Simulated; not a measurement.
A relaxation of cell and atoms of Ga₂S₃ (Cc) from a database structure with a PAW code, at the level r2SCAN+rVV10. It starts from the PBEsol minimum.

```yaml
crystal:
  lattice:
    - [5.5625454906, -3.1978788747, -0.0032876207]
    - [5.5625454906, 3.1978788747, -0.0032876207]
    - [-3.6041318897, 0.0, 6.003903124]
  atoms:
    - { symbol: Ga, position: [0.7307204592, 0.863811516, 0.3800451154] }
    - { symbol: Ga, position: [0.863811516, 0.7307204592, 0.8800451154] }
    - { symbol: Ga, position: [0.3596511295, 0.5530584732, 0.3713273136] }
    - { symbol: Ga, position: [0.5530584732, 0.3596511295, 0.8713273136] }
    - { symbol: S, position: [0.7553496606, 0.563523149, 0.494754795] }
    - { symbol: S, position: [0.563523149, 0.7553496606, 0.994754795] }
    - { symbol: S, position: [0.4067718705, 0.2386560466, 0.4865812867] }
    - { symbol: S, position: [0.2386560466, 0.4067718705, 0.9865812867] }
    - { symbol: S, position: [0.9159062742, 0.0905514712, 0.0182884894] }
    - { symbol: S, position: [0.0905514712, 0.9159062742, 0.5182884894] }
kpoints:
  mp_grid: { grid: [4, 4, 4] }
hamiltonian:
  xc: r2scan
  dispersion: rvv10
scf:
  occupations: { method: fermi_dirac, width: 0.03 }
relax:
  f_tol: 0.01
  cell: {}
  max_steps: 120
output:
  write_density: true
  write_potential: true
  elf: true
  volumetric_format: npy
```

The trajectory has 4 recorded frames, each with fractional positions and then forces in eV/Å along x, y and z. The last, and any step after a large change of cell, is solved on a basis re-selected at its cell; pressure is positive in compression.

Step 1: energy 0.0 meV/atom from step 1, largest force component 0.096 eV/Å, pressure -0.21 GPa; a = 6.416 Å, b = 6.416 Å, c = 7.003 Å, α = 116.53°, β = 116.53°, γ = 59.79°
```
Ga 0.7307 0.8638 0.3800     0.021   0.015   0.005
Ga 0.8638 0.7307 0.8800     0.021  -0.015   0.005
Ga 0.3597 0.5531 0.3713    -0.017   0.015  -0.008
Ga 0.5531 0.3597 0.8713    -0.017  -0.015  -0.008
S  0.7553 0.5635 0.4948     0.005   0.084   0.035
S  0.5635 0.7553 0.9948     0.005  -0.084   0.035
S  0.4068 0.2387 0.4866     0.055  -0.045   0.065
S  0.2387 0.4068 0.9866     0.055   0.045   0.065
S  0.9159 0.0906 0.0183    -0.064   0.030  -0.096
S  0.0906 0.9159 0.5183    -0.064  -0.030  -0.096
```

Step 2: energy -0.4 meV/atom from step 1, largest force component 0.028 eV/Å, pressure -0.23 GPa; a = 6.421 Å, b = 6.421 Å, c = 7.035 Å, α = 116.40°, β = 116.40°, γ = 59.87°
```
Ga 0.7296 0.8642 0.3796     0.007  -0.010   0.020
Ga 0.8642 0.7296 0.8796     0.007   0.010   0.020
Ga 0.3594 0.5528 0.3712    -0.020   0.017   0.017
Ga 0.5528 0.3594 0.8712    -0.020  -0.017   0.017
S  0.7528 0.5671 0.4965    -0.009   0.008  -0.005
S  0.5671 0.7528 0.9965    -0.009  -0.008  -0.005
S  0.4097 0.2394 0.4891     0.016   0.014  -0.028
S  0.2394 0.4097 0.9891     0.016  -0.014  -0.028
S  0.9141 0.0889 0.0146     0.007   0.001  -0.005
S  0.0889 0.9141 0.5146     0.007  -0.001  -0.005
```

Step 3: energy -0.5 meV/atom from step 1, largest force component 0.010 eV/Å, pressure -0.01 GPa; a = 6.417 Å, b = 6.417 Å, c = 7.023 Å, α = 116.49°, β = 116.49°, γ = 59.84°
```
Ga 0.7298 0.8643 0.3800    -0.003  -0.001   0.008
Ga 0.8643 0.7298 0.8800    -0.003   0.001   0.008
Ga 0.3588 0.5532 0.3712    -0.010   0.002   0.008
Ga 0.5532 0.3588 0.8712    -0.010  -0.002   0.008
S  0.7528 0.5668 0.4962     0.002   0.006  -0.002
S  0.5668 0.7528 0.9962     0.002  -0.006  -0.002
S  0.4089 0.2394 0.4883     0.004   0.006  -0.007
S  0.2394 0.4089 0.9883     0.004  -0.006  -0.007
S  0.9150 0.0890 0.0153     0.007   0.000  -0.007
S  0.0890 0.9150 0.5153     0.007   0.000  -0.007
```

Step 4: energy -0.5 meV/atom from step 1, largest force component 0.010 eV/Å, pressure -0.01 GPa; a = 6.417 Å, b = 6.417 Å, c = 7.023 Å, α = 116.49°, β = 116.49°, γ = 59.84°
```
Ga 0.7298 0.8643 0.3800    -0.003  -0.001   0.009
Ga 0.8643 0.7298 0.8800    -0.003   0.001   0.009
Ga 0.3588 0.5532 0.3712    -0.010   0.003   0.008
Ga 0.5532 0.3588 0.8712    -0.010  -0.003   0.008
S  0.7528 0.5668 0.4962     0.002   0.006  -0.002
S  0.5668 0.7528 0.9962     0.002  -0.006  -0.002
S  0.4089 0.2394 0.4883     0.004   0.006  -0.007
S  0.2394 0.4089 0.9883     0.004  -0.006  -0.007
S  0.9150 0.0890 0.0153     0.007   0.000  -0.007
S  0.0890 0.9150 0.5153     0.007   0.000  -0.007
```

The walk took 3 steps and changed the volume by +0.4 %. The last SCF, on a fresh basis, lies 0.5 meV an atom below the first. Final cell: it is monoclinic, Cc (No. 9); conventional cell a = 11.123 Å, b = 6.401 Å, c = 7.023 Å, β = 121.0°, 21.44 Å³ an atom. Around Ga lie 4 S at 2.20–2.32 Å; around Ga lie 4 S at 2.20–2.33 Å; around S lie 3 Ga at 2.31–2.32 Å; around S lie 3 Ga at 2.31–2.33 Å; around S lie 2 Ga at 2.20 Å.

Command: `dft run input.yaml --threads 4 --pin off --max-ram 4608MiB --backend cpu --events-out ev --progress --plain --runs-dir out`.

Question: It ran on 4 threads of Arm Neoverse V2 (shared host). About how long did it take, and what peak of host memory did it reach?

Answer: About 73 s, with a peak of 1.4 GiB.

(Simulation; spin polarisation is off.)
